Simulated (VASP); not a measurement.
GdTe under changes of volume

One of the cells (30.769 Å³/atom); the others are scaled copies at fixed shape and fractional positions:

```
Gd Te
1.0
     0.00000    3.13354    3.13354
     3.13354    0.00000    3.13354
     3.13354    3.13354    0.00000
Gd Te
1 1
Direct
  0.00000 0.00000 0.00000
  0.50000 0.50000 0.50000
```

The cell comes from a database or a generator and needn't be the stable form of this composition.

| Quantity | Value |
| --- | --- |
| Program | VASP 6.6.1 |
| Functional | PBE |
| Potentials or basis | VASP PAW PBE potentials, release 64 (Gd, Te) |
| Cutoff | 520 eV |
| k mesh | 7 × 7 × 7 |
| Occupations | fermi-dirac, width 0.05 eV |
| Spin | collinear spin, ferromagnetic start |
| Starting moments | [7.0, 0.0] μB |

```csv
volume (Å³/atom),energy over the lowest point (meV/atom),pressure (GPa)
28.355,32.21,4.9
28.959,16.63,3.4
29.562,?,?
30.769,0.00,-0.2
31.372,2.81,-1.1
31.975,9.09,-2.0
```

What does the run at 29.562 Å³/atom give?

Energy over the lowest point 6.43 meV/atom; pressure 2.1 GPa.

Worked out: A Birch-Murnaghan fit of order 3 (a polynomial in V^(-2/3)) to the other rows has its minimum at 30.62 Å³/atom with B0 = V·E''(V) = 54 GPa and B' = 4.5. It gives 6.44 meV/atom at 29.562 Å³/atom, against the run's 6.43, and -dE/dV = 2.0 GPa, against 2.1.

Energies are extrapolated to zero smearing.

Caveats: a cell with one magnetic atom can't hold antiferromagnetic order, which such compounds often take; without U or exact exchange the f levels are misplaced, which can shift volumes.

Time and hardware: 6 timed runs behind this (PBE equation of state; inputs of 2 atoms) took 77 s to 2.2 min of wall time each (median 1.8 min), on one MPI rank of Intel Xeon Platinum 8488C (Sapphire Rapids). Launch command: `mpirun -np 1 vasp_std > vasp.out`. The hosts were shared with other jobs.
